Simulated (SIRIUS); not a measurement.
# MgTe (Fm-3m) in SIRIUS: reference runs, part 2 of 4

SIRIUS 7.12.0.

## 3. Equation of state, PBEsol, 24.69 Å³/atom (volume scaled by 0.94)

The input, sirius.json:

```json
{
  "control": {
    "processing_unit": "cpu",
    "std_evp_solver_name": "lapack",
    "gen_evp_solver_name": "lapack",
    "verbosity": 2,
    "print_forces": false,
    "ortho_rf": true,
    "use_second_variation": true,
    "rmt_max": 3.0,
    "num_bands_to_print": 24,
    "save_wf": true
  },
  "parameters": {
    "electronic_structure_method": "full_potential_lapwlo",
    "xc_functionals": ["XC_GGA_X_PBE_SOL", "XC_GGA_C_PBE_SOL"],
    "core_relativity": "dirac",
    "valence_relativity": "iora",
    "num_fv_states": 24,
    "smearing": "fermi_dirac",
    "smearing_width": 0.0018374661,
    "pw_cutoff": 20,
    "gk_cutoff": 3.41,
    "lmax_apw": 10,
    "lmax_rho": 8,
    "lmax_pot": 8,
    "num_mag_dims": 0,
    "auto_rmt": 0,
    "ngridk": [8, 8, 8],
    "shiftk": [0, 0, 0],
    "num_dft_iter": 80,
    "energy_tol": 1e-07,
    "density_tol": 1e-05,
    "use_symmetry": true
  },
  "settings": {"tol_ne": 1e-10},
  "iterative_solver": {"type": "exact"},
  "mixer": {"type": "anderson", "beta": 0.5, "max_history": 8},
  "unit_cell": {
    "lattice_vectors": [[0.0, 5.5023478092, 5.5023478092], [5.5023478092, 0.0, 5.5023478092], [5.5023478092, 5.5023478092, 0.0]],
    "atom_types": ["Mg", "Te"],
    "atom_files": {"Mg": "Mg.json", "Te": "Te.json"},
    "atoms": {"Mg": [[0.0, 0.0, 0.0]], "Te": [[0.5, 0.5, 0.5]]}
  }
}
```

The input, Mg.json:

```json
{
  "name": "magnesium",
  "symbol": "Mg",
  "number": 12,
  "mass": 24.305,
  "rmin": 1e-06,
  "rmt": 2.29,
  "nrmt": 800,
  "rinf": 17.32,
  "core": "1s",
  "valence": [
    {"basis": [{"enu": -0.01, "dme": 0, "n": 0, "auto": 0}, {"enu": -0.01, "dme": 1, "n": 0, "auto": 0}]},
    {"l": 0, "n": 1, "basis": [{"enu": 0.09, "dme": 0, "n": 0, "auto": 0}]},
    {"l": 1, "n": 2, "basis": [{"enu": 0.09, "dme": 0, "n": 0, "auto": 0}]},
    {"l": 2, "n": 3, "basis": [{"enu": 0.09, "dme": 0, "n": 0, "auto": 0}]},
    {"l": 3, "n": 4, "basis": [{"enu": 0.09, "dme": 0, "n": 0, "auto": 0}]}
  ],
  "lo": [
    {"l": 0, "basis": [{"enu": 0.09, "dme": 0, "n": 0, "auto": 0}, {"enu": 0.09, "dme": 1, "n": 0, "auto": 0}]},
    {
      "l": 0,
      "basis": [{"enu": -2.6461, "dme": 0, "n": 2, "auto": 1}, {"enu": -2.6461, "dme": 1, "n": 2, "auto": 1}]
    },
    {
      "l": 0,
      "basis": [{"enu": -2.6461, "dme": 1, "n": 2, "auto": 1}, {"enu": 0.09, "dme": 0, "n": 0, "auto": 0}]
    },
    {"l": 0, "basis": [{"enu": 0.09, "dme": 0, "n": 0, "auto": 0}, {"enu": 3.141, "dme": 0, "n": 0, "auto": 0}]},
    {"l": 1, "basis": [{"enu": 0.09, "dme": 0, "n": 0, "auto": 0}, {"enu": 0.09, "dme": 1, "n": 0, "auto": 0}]},
    {
      "l": 1,
      "basis": [{"enu": -1.4516, "dme": 0, "n": 2, "auto": 1}, {"enu": -1.4516, "dme": 1, "n": 2, "auto": 1}]
    },
    {
      "l": 1,
      "basis": [{"enu": -1.4516, "dme": 1, "n": 2, "auto": 1}, {"enu": 0.09, "dme": 0, "n": 0, "auto": 0}]
    },
    {"l": 1, "basis": [{"enu": 0.09, "dme": 0, "n": 0, "auto": 0}, {"enu": 3.5987, "dme": 0, "n": 0, "auto": 0}]},
    {"l": 2, "basis": [{"enu": 0.09, "dme": 0, "n": 0, "auto": 0}, {"enu": 0.09, "dme": 1, "n": 0, "auto": 0}]},
    {"l": 2, "basis": [{"enu": 0.09, "dme": 1, "n": 0, "auto": 0}, {"enu": 0.09, "dme": 2, "n": 0, "auto": 0}]},
    {"l": 2, "basis": [{"enu": 0.09, "dme": 0, "n": 0, "auto": 0}, {"enu": 3.0648, "dme": 0, "n": 0, "auto": 0}]},
    {"l": 3, "basis": [{"enu": 0.09, "dme": 0, "n": 0, "auto": 0}, {"enu": 0.09, "dme": 1, "n": 0, "auto": 0}]}
  ],
  "free_atom": [... radial grid and density of the free atom, the start of the SCF ...]
}
```

The input, Te.json:

```json
{
  "name": "tellurium",
  "symbol": "Te",
  "number": 52,
  "mass": 127.6,
  "rmin": 1e-06,
  "rmt": 2.54,
  "nrmt": 800,
  "rinf": 14.28,
  "core": "1s2s2p3s3p3d",
  "valence": [
    {"basis": [{"enu": -0.01, "dme": 0, "n": 0, "auto": 0}, {"enu": -0.01, "dme": 1, "n": 0, "auto": 0}]},
    {"l": 0, "n": 1, "basis": [{"enu": -0.0291, "dme": 0, "n": 0, "auto": 0}]},
    {"l": 1, "n": 2, "basis": [{"enu": 0.09, "dme": 0, "n": 0, "auto": 0}]},
    {"l": 2, "n": 3, "basis": [{"enu": 0.09, "dme": 0, "n": 0, "auto": 0}]},
    {"l": 3, "n": 4, "basis": [{"enu": 0.09, "dme": 0, "n": 0, "auto": 0}]}
  ],
  "lo": [
    {
      "l": 0,
      "basis": [{"enu": -0.0291, "dme": 0, "n": 0, "auto": 0}, {"enu": -0.0291, "dme": 1, "n": 0, "auto": 0}]
    },
    {
      "l": 0,
      "basis": [{"enu": -5.6939, "dme": 0, "n": 4, "auto": 1}, {"enu": -5.6939, "dme": 1, "n": 4, "auto": 1}]
    },
    {
      "l": 0,
      "basis": [{"enu": -5.6939, "dme": 1, "n": 4, "auto": 1}, {"enu": -0.0291, "dme": 0, "n": 0, "auto": 0}]
    },
    {
      "l": 0,
      "basis": [{"enu": -0.0291, "dme": 0, "n": 0, "auto": 0}, {"enu": 2.4509, "dme": 0, "n": 0, "auto": 0}]
    },
    {"l": 1, "basis": [{"enu": 0.09, "dme": 0, "n": 0, "auto": 0}, {"enu": 0.09, "dme": 1, "n": 0, "auto": 0}]},
    {
      "l": 1,
      "basis": [{"enu": -3.876, "dme": 0, "n": 4, "auto": 1}, {"enu": -3.876, "dme": 1, "n": 4, "auto": 1}]
    },
    {"l": 1, "basis": [{"enu": -3.876, "dme": 1, "n": 4, "auto": 1}, {"enu": 0.09, "dme": 0, "n": 0, "auto": 0}]},
    {"l": 1, "basis": [{"enu": 0.09, "dme": 0, "n": 0, "auto": 0}, {"enu": 2.942, "dme": 0, "n": 0, "auto": 0}]},
    {"l": 2, "basis": [{"enu": 0.09, "dme": 0, "n": 0, "auto": 0}, {"enu": 0.09, "dme": 1, "n": 0, "auto": 0}]},
    {
      "l": 2,
      "basis": [{"enu": -1.2202, "dme": 0, "n": 4, "auto": 1}, {"enu": -1.2202, "dme": 1, "n": 4, "auto": 1}]
    },
    {
      "l": 2,
      "basis": [{"enu": -1.2202, "dme": 1, "n": 4, "auto": 1}, {"enu": 0.09, "dme": 0, "n": 0, "auto": 0}]
    },
    {"l": 2, "basis": [{"enu": 0.09, "dme": 0, "n": 0, "auto": 0}, {"enu": 3.314, "dme": 0, "n": 0, "auto": 0}]},
    {"l": 3, "basis": [{"enu": 0.09, "dme": 0, "n": 0, "auto": 0}, {"enu": 0.09, "dme": 1, "n": 0, "auto": 0}]},
    {"l": 3, "basis": [{"enu": 0.09, "dme": 0, "n": 0, "auto": 0}, {"enu": 2.787, "dme": 0, "n": 0, "auto": 0}]}
  ],
  "free_atom": [... radial grid and density of the free atom, the start of the SCF ...]
}
```

The input, sirius_start.json:

```json
{
  "control": {
    "processing_unit": "cpu",
    "std_evp_solver_name": "lapack",
    "gen_evp_solver_name": "lapack",
    "verbosity": 1,
    "print_forces": false,
    "ortho_rf": true,
    "use_second_variation": true,
    "rmt_max": 3.0,
    "num_bands_to_print": 24,
    "save_wf": false
  },
  "parameters": {
    "electronic_structure_method": "full_potential_lapwlo",
    "xc_functionals": ["XC_LDA_X", "XC_LDA_C_PW"],
    "core_relativity": "dirac",
    "valence_relativity": "iora",
    "num_fv_states": 24,
    "smearing": "fermi_dirac",
    "smearing_width": 0.0055123983,
    "pw_cutoff": 20,
    "gk_cutoff": 2.72,
    "lmax_apw": 10,
    "lmax_rho": 8,
    "lmax_pot": 8,
    "num_mag_dims": 0,
    "auto_rmt": 0,
    "ngridk": [3, 3, 3],
    "shiftk": [0, 0, 0],
    "num_dft_iter": 30,
    "energy_tol": 0.01,
    "density_tol": 0.05,
    "use_symmetry": true
  },
  "settings": {"tol_ne": 1e-10},
  "iterative_solver": {"type": "exact"},
  "mixer": {"type": "anderson", "beta": 0.5, "max_history": 8},
  "unit_cell": {
    "lattice_vectors": [[0.0, 5.5023478092, 5.5023478092], [5.5023478092, 0.0, 5.5023478092], [5.5023478092, 5.5023478092, 0.0]],
    "atom_types": ["Mg", "Te"],
    "atom_files": {"Mg": "Mg.json", "Te": "Te.json"},
    "atoms": {"Mg": [[0.0, 0.0, 0.0]], "Te": [[0.5, 0.5, 0.5]]}
  }
}
```

Potentials or basis: all-electron FP-LAPW, apw+lo standard.

Command:

```sh
> OMP_NUM_THREADS=1 sirius.scf --input=sirius_start.json --output=start.json
> OMP_NUM_THREADS=1 sirius.scf --input=sirius.json --output=output.json --task=1
```

Run time: 52 s. Hardware: 1 thread of Arm Neoverse V1, shared host; peak memory 0.45 GiB.

It converged, with:

| Item | Value |
| --- | --- |
| Free energy | -190314.2218 eV |
| Band gap on the k mesh | 0.47 eV, indirect (least direct gap 2.47 eV) |
| All electrons inside the program's atomic spheres | Te 49.95; Mg 10.51 (radii Mg 2.29, Te 2.54 bohr) |

Caveat: spin-orbit coupling is left out, which moves the levels of the heavy elements.

## 4. Equation of state, PBEsol, 25.21 Å³/atom (volume scaled by 0.96)

sirius.json: that of step 3 with these lines changed.

```diff
@@ -39,3 +39,3 @@
   "unit_cell": {
-    "lattice_vectors": [[0.0, 5.5023478092, 5.5023478092], [5.5023478092, 0.0, 5.5023478092], [5.5023478092, 5.5023478092, 0.0]],
+    "lattice_vectors": [[0.0, 5.5410980142, 5.5410980142], [5.5410980142, 0.0, 5.5410980142], [5.5410980142, 5.5410980142, 0.0]],
     "atom_types": ["Mg", "Te"],
```

The input, Mg.json:

```json
{
  "name": "magnesium",
  "symbol": "Mg",
  "number": 12,
  "mass": 24.305,
  "rmin": 1e-06,
  "rmt": 2.29,
  "nrmt": 800,
  "rinf": 17.32,
  "core": "1s",
  "valence": [
    {"basis": [{"enu": -0.02, "dme": 0, "n": 0, "auto": 0}, {"enu": -0.02, "dme": 1, "n": 0, "auto": 0}]},
    {"l": 0, "n": 1, "basis": [{"enu": 0.08, "dme": 0, "n": 0, "auto": 0}]},
    {"l": 1, "n": 2, "basis": [{"enu": 0.08, "dme": 0, "n": 0, "auto": 0}]},
    {"l": 2, "n": 3, "basis": [{"enu": 0.08, "dme": 0, "n": 0, "auto": 0}]},
    {"l": 3, "n": 4, "basis": [{"enu": 0.08, "dme": 0, "n": 0, "auto": 0}]}
  ],
  "lo": [
    {"l": 0, "basis": [{"enu": 0.08, "dme": 0, "n": 0, "auto": 0}, {"enu": 0.08, "dme": 1, "n": 0, "auto": 0}]},
    {
      "l": 0,
      "basis": [{"enu": -2.6561, "dme": 0, "n": 2, "auto": 1}, {"enu": -2.6561, "dme": 1, "n": 2, "auto": 1}]
    },
    {
      "l": 0,
      "basis": [{"enu": -2.6561, "dme": 1, "n": 2, "auto": 1}, {"enu": 0.08, "dme": 0, "n": 0, "auto": 0}]
    },
    {"l": 0, "basis": [{"enu": 0.08, "dme": 0, "n": 0, "auto": 0}, {"enu": 3.131, "dme": 0, "n": 0, "auto": 0}]},
    {"l": 1, "basis": [{"enu": 0.08, "dme": 0, "n": 0, "auto": 0}, {"enu": 0.08, "dme": 1, "n": 0, "auto": 0}]},
    {
      "l": 1,
      "basis": [{"enu": -1.4616, "dme": 0, "n": 2, "auto": 1}, {"enu": -1.4616, "dme": 1, "n": 2, "auto": 1}]
    },
    {
      "l": 1,
      "basis": [{"enu": -1.4616, "dme": 1, "n": 2, "auto": 1}, {"enu": 0.08, "dme": 0, "n": 0, "auto": 0}]
    },
    {"l": 1, "basis": [{"enu": 0.08, "dme": 0, "n": 0, "auto": 0}, {"enu": 3.5887, "dme": 0, "n": 0, "auto": 0}]},
    {"l": 2, "basis": [{"enu": 0.08, "dme": 0, "n": 0, "auto": 0}, {"enu": 0.08, "dme": 1, "n": 0, "auto": 0}]},
    {"l": 2, "basis": [{"enu": 0.08, "dme": 1, "n": 0, "auto": 0}, {"enu": 0.08, "dme": 2, "n": 0, "auto": 0}]},
    {"l": 2, "basis": [{"enu": 0.08, "dme": 0, "n": 0, "auto": 0}, {"enu": 3.0548, "dme": 0, "n": 0, "auto": 0}]},
    {"l": 3, "basis": [{"enu": 0.08, "dme": 0, "n": 0, "auto": 0}, {"enu": 0.08, "dme": 1, "n": 0, "auto": 0}]}
  ],
  "free_atom": [... radial grid and density of the free atom, the start of the SCF ...]
}
```

The input, Te.json:

```json
{
  "name": "tellurium",
  "symbol": "Te",
  "number": 52,
  "mass": 127.6,
  "rmin": 1e-06,
  "rmt": 2.54,
  "nrmt": 800,
  "rinf": 14.28,
  "core": "1s2s2p3s3p3d",
  "valence": [
    {"basis": [{"enu": -0.02, "dme": 0, "n": 0, "auto": 0}, {"enu": -0.02, "dme": 1, "n": 0, "auto": 0}]},
    {"l": 0, "n": 1, "basis": [{"enu": -0.0391, "dme": 0, "n": 0, "auto": 0}]},
    {"l": 1, "n": 2, "basis": [{"enu": 0.08, "dme": 0, "n": 0, "auto": 0}]},
    {"l": 2, "n": 3, "basis": [{"enu": 0.08, "dme": 0, "n": 0, "auto": 0}]},
    {"l": 3, "n": 4, "basis": [{"enu": 0.08, "dme": 0, "n": 0, "auto": 0}]}
  ],
  "lo": [
    {
      "l": 0,
      "basis": [{"enu": -0.0391, "dme": 0, "n": 0, "auto": 0}, {"enu": -0.0391, "dme": 1, "n": 0, "auto": 0}]
    },
    {
      "l": 0,
      "basis": [{"enu": -5.7039, "dme": 0, "n": 4, "auto": 1}, {"enu": -5.7039, "dme": 1, "n": 4, "auto": 1}]
    },
    {
      "l": 0,
      "basis": [{"enu": -5.7039, "dme": 1, "n": 4, "auto": 1}, {"enu": -0.0391, "dme": 0, "n": 0, "auto": 0}]
    },
    {
      "l": 0,
      "basis": [{"enu": -0.0391, "dme": 0, "n": 0, "auto": 0}, {"enu": 2.4409, "dme": 0, "n": 0, "auto": 0}]
    },
    {"l": 1, "basis": [{"enu": 0.08, "dme": 0, "n": 0, "auto": 0}, {"enu": 0.08, "dme": 1, "n": 0, "auto": 0}]},
    {
      "l": 1,
      "basis": [{"enu": -3.886, "dme": 0, "n": 4, "auto": 1}, {"enu": -3.886, "dme": 1, "n": 4, "auto": 1}]
    },
    {"l": 1, "basis": [{"enu": -3.886, "dme": 1, "n": 4, "auto": 1}, {"enu": 0.08, "dme": 0, "n": 0, "auto": 0}]},
    {"l": 1, "basis": [{"enu": 0.08, "dme": 0, "n": 0, "auto": 0}, {"enu": 2.932, "dme": 0, "n": 0, "auto": 0}]},
    {"l": 2, "basis": [{"enu": 0.08, "dme": 0, "n": 0, "auto": 0}, {"enu": 0.08, "dme": 1, "n": 0, "auto": 0}]},
    {
      "l": 2,
      "basis": [{"enu": -1.2302, "dme": 0, "n": 4, "auto": 1}, {"enu": -1.2302, "dme": 1, "n": 4, "auto": 1}]
    },
    {
      "l": 2,
      "basis": [{"enu": -1.2302, "dme": 1, "n": 4, "auto": 1}, {"enu": 0.08, "dme": 0, "n": 0, "auto": 0}]
    },
    {"l": 2, "basis": [{"enu": 0.08, "dme": 0, "n": 0, "auto": 0}, {"enu": 3.304, "dme": 0, "n": 0, "auto": 0}]},
    {"l": 3, "basis": [{"enu": 0.08, "dme": 0, "n": 0, "auto": 0}, {"enu": 0.08, "dme": 1, "n": 0, "auto": 0}]},
    {"l": 3, "basis": [{"enu": 0.08, "dme": 0, "n": 0, "auto": 0}, {"enu": 2.777, "dme": 0, "n": 0, "auto": 0}]}
  ],
  "free_atom": [... radial grid and density of the free atom, the start of the SCF ...]
}
```

sirius_start.json: that of step 3 with these lines changed.

```diff
@@ -39,3 +39,3 @@
   "unit_cell": {
-    "lattice_vectors": [[0.0, 5.5023478092, 5.5023478092], [5.5023478092, 0.0, 5.5023478092], [5.5023478092, 5.5023478092, 0.0]],
+    "lattice_vectors": [[0.0, 5.5410980142, 5.5410980142], [5.5410980142, 0.0, 5.5410980142], [5.5410980142, 5.5410980142, 0.0]],
     "atom_types": ["Mg", "Te"],
```

Command:

```sh
> OMP_NUM_THREADS=1 sirius.scf --input=sirius_start.json --output=start.json
> OMP_NUM_THREADS=1 sirius.scf --input=sirius.json --output=output.json --task=1
```

Wall time 53 s (1 thread of Arm Neoverse V1, shared host); peak memory 0.46 GiB.

Results (log left out):

```yaml
Free_energy: -190314.2326 eV
Band_gap_on_the_k_mesh: 0.46 eV, indirect (least direct gap 2.39 eV)
All_electrons_inside_the_program's_atomic_spheres: Te 49.93; Mg 10.50 (radii Mg 2.29, Te 2.54 bohr)
```

Caveat: spin-orbit coupling is left out, which moves the levels of the heavy elements.

## 5. Equation of state, PBEsol, 25.74 Å³/atom (volume scaled by 0.98)

sirius.json: that of step 4 with these lines changed.

```diff
@@ -39,3 +39,3 @@
   "unit_cell": {
-    "lattice_vectors": [[0.0, 5.5410980142, 5.5410980142], [5.5410980142, 0.0, 5.5410980142], [5.5410980142, 5.5410980142, 0.0]],
+    "lattice_vectors": [[0.0, 5.5793136909, 5.5793136909], [5.5793136909, 0.0, 5.5793136909], [5.5793136909, 5.5793136909, 0.0]],
     "atom_types": ["Mg", "Te"],
```

Mg.json is that of step 4.

Te.json is that of step 4.

sirius_start.json: that of step 4 with these lines changed.

```diff
@@ -39,3 +39,3 @@
   "unit_cell": {
-    "lattice_vectors": [[0.0, 5.5410980142, 5.5410980142], [5.5410980142, 0.0, 5.5410980142], [5.5410980142, 5.5410980142, 0.0]],
+    "lattice_vectors": [[0.0, 5.5793136909, 5.5793136909], [5.5793136909, 0.0, 5.5793136909], [5.5793136909, 5.5793136909, 0.0]],
     "atom_types": ["Mg", "Te"],
```

Command:

```sh
> OMP_NUM_THREADS=1 sirius.scf --input=sirius_start.json --output=start.json
> OMP_NUM_THREADS=1 sirius.scf --input=sirius.json --output=output.json --task=1
```

Wall time 54 s (1 thread of Arm Neoverse V1, shared host); peak memory 0.46 GiB.

Results (log left out):

| Item | Value |
| --- | --- |
| Free energy | -190314.2364 eV |
| Band gap on the k mesh | 0.45 eV, indirect (least direct gap 2.25 eV) |
| All electrons inside the program's atomic spheres | Te 49.92; Mg 10.48 (radii Mg 2.29, Te 2.54 bohr) |

Caveat: spin-orbit coupling is left out, which moves the levels of the heavy elements.

[end of part 2 of 4]
